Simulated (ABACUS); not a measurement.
Runs of ABACUS 3.10.1 on SiRu. The structure is cubic, space group Pm-3m (No. 221). The conventional cell has a = 2.916 Å, b = 2.916 Å, c = 2.916 Å, α = 90.00°, β = 90.00°, γ = 90.00°. Around Ru (site symmetry m-3m) lie 8 Si at 2.53 Å. Around Si (site symmetry m-3m) lie 8 Ru at 2.53 Å. The cell comes from a database or a generator and needn't be the stable form of this composition.

```tsv
task	level	potentials or basis	k mesh	cutoff (eV)	SCF threshold on the density	eigensolver	symmetry key	share of exact exchange	threshold of the auxiliary basis	mesh quality	gap on the mesh (eV)	pressure (GPa)
single point	TPSS	SG15 ONCV 1.2 PBE, plane waves	6 × 6 × 6	1143	1e-08	dav	1	-	-	not flagged	none	(a)
single point	PBE0-type (share 0.4)	SG15 ONCV 1.2 PBE, DZP LCAO (the cutoffs set its grid)	4 × 4 × 4	1361	1e-07	genelpa	1	0.4	0.001	coarse	none	-
single point	r2SCAN	SG15 ONCV 1.2 PBE, plane waves	6 × 6 × 6	1320	1e-08	dav	1	-	-	not flagged	none	0.2
single point	PBEsol	SG15 ONCV 1.2 PBE, plane waves	6 × 6 × 6	1143	1e-08	dav	1	-	-	not flagged	none	0.3
single point	PBE0-type (share 0.25)	SG15 ONCV 1.2 PBE, DZP LCAO (the cutoffs set its grid)	4 × 4 × 4	1361	1e-07	genelpa	1	0.25	0.001	coarse	none	-
single point	LDA	SG15 ONCV 1.2 PBE, plane waves	6 × 6 × 6	1143	1e-08	dav	1	-	-	not flagged	none	-2.4
single point	r2SCAN	SG15 ONCV 1.2 PBE, plane waves	6 × 6 × 6	1143	1e-08	dav	1	-	-	not flagged	none	0.2
```

Alike in all rows: no spin polarisation; cell as given; smearing fermi-dirac 0.05 eV.

Problem. Estimate the missing entries.

Solution. (a) 3.3.

Caveats: some runs use coarse meshes; the potentials were made for another functional, which shifts forces and pressure; the atomic orbitals were generated for these runs and aren't a published set (some runs); gaps of hybrids in this basis differ from plane-wave ones by up to 0.1 eV (some runs); the basis of atomic orbitals isn't converged, which shifts pressures, moduli and gaps (some runs).

A k mesh can miss the band edges, and the runs leave out spin-orbit coupling on Ru.

A gap of «none» marks a metal or a gap under the smearing width.

Runs at the PBE level aren't shown here.

Wall times with 2 atoms in the input: LDA band structure, 3.5 s on 4 MPI ranks; PBEsol band structure, 3.6 s on 4 MPI ranks; TPSS band structure, 14 s on 4 MPI ranks; r2SCAN band structure (2 runs), 12 to 39 s each on 4 MPI ranks; PBE0-type single point (2 runs), 3.5 to 5.3 min each on 8 threads. They ran on various AMD EPYC and Intel Xeon processors. Launch command of the longest: `OMP_NUM_THREADS=8 abacus > log`. The times give a sense of scale, and aren't a controlled comparison. The hosts were shared with other jobs, which can slow a run.
